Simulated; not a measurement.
# Li2S (P1): convergence with smearing width

Aim: find how far smearing width must go before the results for Li2S settle, at PBE. This setting moves, with any that are tied to it; all else stays.

Everything below comes from runs of the program. Logs are shortened: lines on timing, memory, paths and dates and some standing lists are left out, and cuts for length are marked.

**1. The cell of the first run**

The typed cell holds 3 atoms: a = 4.023 Å, b = 4.023 Å, c = 4.023 Å, α = 60.00°, β = 60.00°, γ = 60.00°.

The cell isn't the ideal one: atoms moved at random, drawn with an rms of 0.05 Å.

**2. With smearing width 0.3 eV**

Input file input.yaml:

```yaml
crystal:
  lattice:
    - [0.0, 2.8445, 2.8445]
    - [2.8445, 0.0, 2.8445]
    - [2.8445, 2.8445, 0.0]
  atoms:
    - { symbol: S, position: [0.000306, -0.00402, 0.015719] }
    - { symbol: Li, position: [0.737352, 0.74867, 0.749246] }
    - { symbol: Li, position: [0.248476, 0.258259, 0.244794] }
hamiltonian:
  xc: pbe
  pseudopotentials: { kind: paw }
kpoints:
  mp_grid: { grid: [6, 6, 6] }
scf:
  occupations: { method: cold, width: 0.3 }
output:
  forces: true
  stress: true
  eigenvalues: true
```

Potentials or basis: built-in PAW.

Started as:

```bash
dft run input.yaml --threads 2 --pin off --max-ram 5632MiB --backend cpu --events-out ev --progress --plain --runs-dir out
```

Wall time 2.7 s (2 threads of Arm Neoverse V1, shared host); peak memory 0.34 GiB.

What came out:

| Item | Value |
| --- | --- |
| Free energy | -1315.4906 eV |
| Pressure | 0.5 GPa |
| Largest force | 0.282 eV/Å |
| Band gap on the k mesh | 3.34 eV, indirect (least direct gap 4.24 eV) |

**3. With smearing width 0.2 eV**

Edit input.yaml of step 2 so:

```diff
@@ -15,3 +15,3 @@
 scf:
-  occupations: { method: cold, width: 0.3 }
+  occupations: { method: cold, width: 0.2 }
 output:
```

Potentials or basis: built-in PAW.

Started as:

```bash
dft run input.yaml --threads 2 --pin off --max-ram 5632MiB --backend cpu --events-out ev --progress --plain --runs-dir out
```

It took 2.7 s on 2 threads of Arm Neoverse V1, shared host; peak memory 0.34 GiB.

Results:

```
Free energy            : -1315.4906 eV
Pressure               : 0.5 GPa
Largest force          : 0.282 eV/Å
Band gap on the k mesh : 3.34 eV, indirect (least direct gap 4.24 eV)
```

**4. With smearing width 0.15 eV**

Edit input.yaml of step 3 so:

```diff
@@ -15,3 +15,3 @@
 scf:
-  occupations: { method: cold, width: 0.2 }
+  occupations: { method: cold, width: 0.15 }
 output:
```

Started as:

```bash
dft run input.yaml --threads 2 --pin off --max-ram 5632MiB --backend cpu --events-out ev --progress --plain --runs-dir out
```

Wall time 2.7 s (2 threads of Arm Neoverse V1, shared host); peak memory 0.34 GiB.

Results:

```yaml
Free_energy: -1315.4906 eV
Pressure: 0.5 GPa
Largest_force: 0.282 eV/Å
Band_gap_on_the_k_mesh: 3.34 eV, indirect (least direct gap 4.24 eV)
```

**5. With smearing width 0.1 eV**

Edit input.yaml of step 4 so:

```diff
@@ -15,3 +15,3 @@
 scf:
-  occupations: { method: cold, width: 0.15 }
+  occupations: { method: cold, width: 0.1 }
 output:
```

Started as:

```bash
dft run input.yaml --threads 2 --pin off --max-ram 5632MiB --backend cpu --events-out ev --progress --plain --runs-dir out
```

Wall time 2.7 s (2 threads of Arm Neoverse V1, shared host); peak memory 0.34 GiB.

Results:

```yaml
Free_energy: -1315.4906 eV
Pressure: 0.5 GPa
Largest_force: 0.282 eV/Å
Band_gap_on_the_k_mesh: 3.34 eV, indirect (least direct gap 4.24 eV)
```

**6. With smearing width 0.05 eV**

Edit input.yaml of step 5 so:

```diff
@@ -15,3 +15,3 @@
 scf:
-  occupations: { method: cold, width: 0.1 }
+  occupations: { method: cold, width: 0.05 }
 output:
```

Potentials or basis: built-in PAW.

Started as:

```bash
dft run input.yaml --threads 2 --pin off --max-ram 5632MiB --backend cpu --events-out ev --progress --plain --runs-dir out
```

Run time: 2.8 s. Hardware: 2 threads of Arm Neoverse V1, shared host; peak memory 0.34 GiB.

Results (log left out):

```
Free energy            : -1315.4906 eV
Pressure               : 0.5 GPa
Largest force          : 0.282 eV/Å
Band gap on the k mesh : 3.34 eV, indirect (least direct gap 4.24 eV)
```

**7. With smearing width 0.025 eV**

Edit input.yaml of step 6 so:

```diff
@@ -15,3 +15,3 @@
 scf:
-  occupations: { method: cold, width: 0.05 }
+  occupations: { method: cold, width: 0.025 }
 output:
```

Started as:

```bash
dft run input.yaml --threads 2 --pin off --max-ram 5632MiB --backend cpu --events-out ev --progress --plain --runs-dir out
```

Wall time 2.7 s (2 threads of Arm Neoverse V1, shared host); peak memory 0.34 GiB.

The run converged. Its results:

```
Free energy            : -1315.4906 eV
Pressure               : 0.5 GPa
Largest force          : 0.282 eV/Å
Band gap on the k mesh : 3.34 eV, indirect (least direct gap 4.24 eV)
```

**8. With smearing width 0.01 eV**

Edit input.yaml of step 7 so:

```diff
@@ -15,3 +15,3 @@
 scf:
-  occupations: { method: cold, width: 0.025 }
+  occupations: { method: cold, width: 0.01 }
 output:
```

Started as:

```bash
dft run input.yaml --threads 2 --pin off --max-ram 5632MiB --backend cpu --events-out ev --progress --plain --runs-dir out
```

Wall time 2.7 s (2 threads of Arm Neoverse V1, shared host); peak memory 0.34 GiB.

Results (log left out):

* Free energy: -1315.4906 eV
* Pressure: 0.5 GPa
* Largest force: 0.282 eV/Å
* Band gap on the k mesh: 3.34 eV, indirect (least direct gap 4.24 eV)

**9. With smearing width 0.005 eV**

Edit input.yaml of step 8 so:

```diff
@@ -15,3 +15,3 @@
 scf:
-  occupations: { method: cold, width: 0.01 }
+  occupations: { method: cold, width: 0.005 }
 output:
```

Potentials or basis: built-in PAW.

Started as:

```bash
dft run input.yaml --threads 2 --pin off --max-ram 5632MiB --backend cpu --events-out ev --progress --plain --runs-dir out
```

Standard output:

```text
Warning: RAYON_NUM_THREADS=2 ignored (pool sized by the plan → 2); use --threads N
Engine: dft, aarch64-unknown-linux-gnu
Pseudopotentials: kind: paw
Pseudopotential: S, paw, valence charge 6, recommended cutoff 420 eV (normal), S.paw
Pseudopotential: Li, paw, valence charge 3, recommended cutoff 420 eV (normal), Li.paw
Functional definition: PBE
  parameter kappa = 0.804
  parameter beta = 0.06672455060314922
  exchange = pbe_x(kappa = kappa, mu = beta*pi^2/3)
  correlation = pbe_c(beta = beta)
Crystal: 3 atoms, lattice volume = 46.031 Å³
Basis set: ecut = 420 eV, 893 PW (Γ), exchange–correlation on 54×54×54 points (8 copies of the dense FFT grid, shifted against one another)
Bands: 10, of which v1, the nominal top of the filled ones, is band 6 counted from 1 (5 counted from 0)
Symmetry: 1 space group operations
Space group: P1 (ITA 1), of the structure as read, at distance tolerance 3.6e-5 Å
k-points: 112 of 216 (time reversal used)
Non-local potential: S, projectors of the file, l = 0: 2, l = 1: 2, l = 2: 2
Non-local potential: Li, projectors of the file, l = 0: 3, l = 1: 2, l = 2: 1
PAW form: soft (Blöchl's): semilocal exchange-correlation on the pseudo side does not see the compensation charge
PAW one-centre angular grid: S, 110 points (default); XC on 64 Gauss nodes
PAW one-centre angular grid: Li, 110 points (default); XC on 64 Gauss nodes
Initial density: superposition of atomic densities (neutral atoms: chi_scale 0, normalization atom), corrected by the library's trained network
Initial wavefunctions: pseudopotential atomic-orbital guess
Functional: x = pbe(κ = 0.804, μ = 0.2195149727645171), c = pbe(β = 0.06672455060314922)
SCF iter   1: F=—  HF=-1315.490980 eV  |F-HF|=—  |Δ(HF+E_count)|=         —  Δρ=3.79e-4  dr2=7.09e-5  ethr=1.77e-3  ⟨swp⟩=5.1  Hψ=7070  notcnv=0
preconditioner: auto → none  [insulator: Δε(μ)=3.336 eV  Ē_g=10.940 eV  σ=0.005 eV  W_gap=1.00  n_scr=8 (ndim 8)  ℏωp=15.5 eV  f_vac=0.001  D(μ)=0.00/eV (n_scr^D=0)  ε∞_Penn≈3.0]
SCF iter   2: F=—  HF=-1315.490639 eV  |F-HF|=—  |Δ(HF+E_count)|=   3.41e-4  S|Δr|=    0.00e0  Δρ=3.49e-4  dr2=8.91e-5  ethr=5.91e-7  ⟨swp⟩=2.4  Hψ=3057  notcnv=0
SCF iter   3: F=—  HF=-1315.490629 eV  |F-HF|=—  |Δ(HF+E_count)|=   1.08e-5  S|Δr|=    0.00e0  Δρ=1.60e-4  dr2=1.60e-5  ethr=5.91e-7  ⟨swp⟩=2.5  Hψ=1505  notcnv=0
SCF iter   4: F=—  HF=-1315.490645 eV  |F-HF|=—  |Δ(HF+E_count)|=   1.65e-5  S|Δr|=    0.00e0  Δρ=5.38e-5  dr2=2.07e-6  ethr=1.33e-7  ⟨swp⟩=2.0  Hψ=2018  notcnv=0
SCF iter   5: F=—  HF=-1315.490645 eV  |F-HF|=—  |Δ(HF+E_count)|=   3.40e-7  S|Δr|=    0.00e0  Δρ=2.99e-5  dr2=6.59e-7  ethr=1.73e-8  ⟨swp⟩=1.1  Hψ=1138  notcnv=0
SCF iter   6: F=—  HF=-1315.490645 eV  |F-HF|=—  |Δ(HF+E_count)|=   1.74e-7  S|Δr|=    0.00e0  Δρ=1.32e-5  dr2=1.25e-7  ethr=5.50e-9  ⟨swp⟩=2.0  Hψ=1525  notcnv=0
SCF iter   7: F=-1315.490645 eV  HF=-1315.490645 eV  |F-HF|=4.45e-9  |Δ(HF+E_count)|=   3.79e-8  S|Δr|=    0.00e0  Δρ=2.90e-6  dr2=6.07e-9  ethr=8.33e-10  ⟨swp⟩=4.0  Hψ=3159  notcnv=0
SCF 1 converged in 7 iterations: F = -1315.490645 eV  dr2 = 6.07e-9
SCF converged after 7 iterations
Stability not checked: this state was not tested for a lower state beside it, because cold or Methfessel-Paxton smearing, or corrected tetrahedra, fill the levels in a way that the test cannot read (fill_not_monotonic; see scf.lower_state_search)
Free energy (F): -1315.490645 eV
Harris-Foulkes:  -1315.490645 eV  (|F-HF|=4.45e-9)
Internal energy: -1315.490645 eV  (E = F + TS)
E sigma→0 (E₀):  -1315.490645 eV
Fermi energy:    4.090401 eV
Step filling:    the computed levels leave a gap of 3.3352 eV = 667.0 smearing widths at the electron count; against every level under it full and every level over it empty, smearing changes F+E_penalty+E_count by +0.00e0 meV and its σ→0 estimate by +0.00e0 meV
--- Per-component energies (eV) ---
  E_band       = -177.488528
  E_kinetic    = 152.855984
  E_local      = -368.489767  (includes V_loc(G=0)·N_el)
  E_nonlocal   = -38.054834
  E_hartree    = 112.009651
  E_xc         = -120.267766
  E_vxc        = -117.314813  (∫ρ·V_xc dr)
  E_paw        = -642.504328  (= ΣΔE_a)
  E_vpaw       = -30.503659  (= ΣTr[D̂ρ^β])
  E_aug_tail   = 0.000048  (compensation charges beyond the density's cutoff)
  E_ewald      = -411.039633
  E_smearing   = -0.000000  (= −TS)
  E_closure    = -0.000000  (closes the sum)
  Σ components = -1315.490645   (vs F -1315.490645, Δ=0.00e0)
--- Forces (eV/Å), atoms counted from 1 ---
  atom   1  S     -0.09284469    -0.26615744     0.01167362
  atom   2  Li     0.07144637     0.16601968     0.08563467
  atom   3  Li     0.02139812     0.10013606    -0.09730792
  max |Σ_I F_I| component: 1.70e-6 eV/Å
--- Stress (GPa, compression-positive) ---
        0.519312      -0.128118      -0.075930
       -0.128118       0.443703      -0.058551
       -0.075930      -0.058551       0.568350
  P = ⅓ Tr σ = 0.5105 GPa (5.105 kbar)
--- Band table (eV; the first three rows and the last of 112) ---
  k-point 0: bands = ["-41.7764", "-41.7326", "-8.6638", "2.3238", "2.3560", "2.4193", "6.6578", "8.5820", "8.6076", "8.6405"]
  k-point 1: bands = ["-41.7733", "-41.7353", "-8.5651", "1.4189", "2.1766", "2.2561", "7.3265", "8.9313", "8.9709", "9.2491"]
  k-point 2: bands = ["-41.7648", "-41.7429", "-8.3479", "0.0520", "1.9211", "2.0115", "8.1321", "9.0444", "9.1677", "10.3226"]
  k-point 111: bands = ["-41.7562", "-41.7512", "-8.2216", "-0.5088", "1.8209", "1.8729", "8.5040", "8.8446", "8.9261", "10.7732"]
```

Run time: 2.7 s. Hardware: 2 threads of Arm Neoverse V1, shared host; peak memory 0.34 GiB.

What came out:

```yaml
Free_energy: -1315.4906 eV
Pressure: 0.5 GPa
Largest_force: 0.282 eV/Å
Band_gap_on_the_k_mesh: 3.34 eV, indirect (least direct gap 4.24 eV)
```

**10. Result**

| smearing width | energy less the tightest run, at zero smearing (meV/atom) | SCF cycles | CPU time (s) | peak memory (GiB) |
| --- | --- | --- | --- | --- |
| 0.3 eV | 0.00 | 7 | 5.3 | 0.34 |
| 0.2 eV | 0.00 | 7 | 5.1 | 0.34 |
| 0.15 eV | 0.00 | 7 | 5.2 | 0.34 |
| 0.1 eV | 0.00 | 7 | 5.2 | 0.34 |
| 0.05 eV | 0.00 | 7 | 5.3 | 0.34 |
| 0.025 eV | 0.00 | 7 | 5.3 | 0.34 |
| 0.01 eV | 0.00 | 7 | 5.2 | 0.34 |
| 0.005 eV | 0.00 | 7 | 5.3 | 0.34 |

Against the tightest run, the energy stays within 1 meV/atom from 0.3 eV on. The tightest run that finished is the yardstick and may itself not be fully converged.
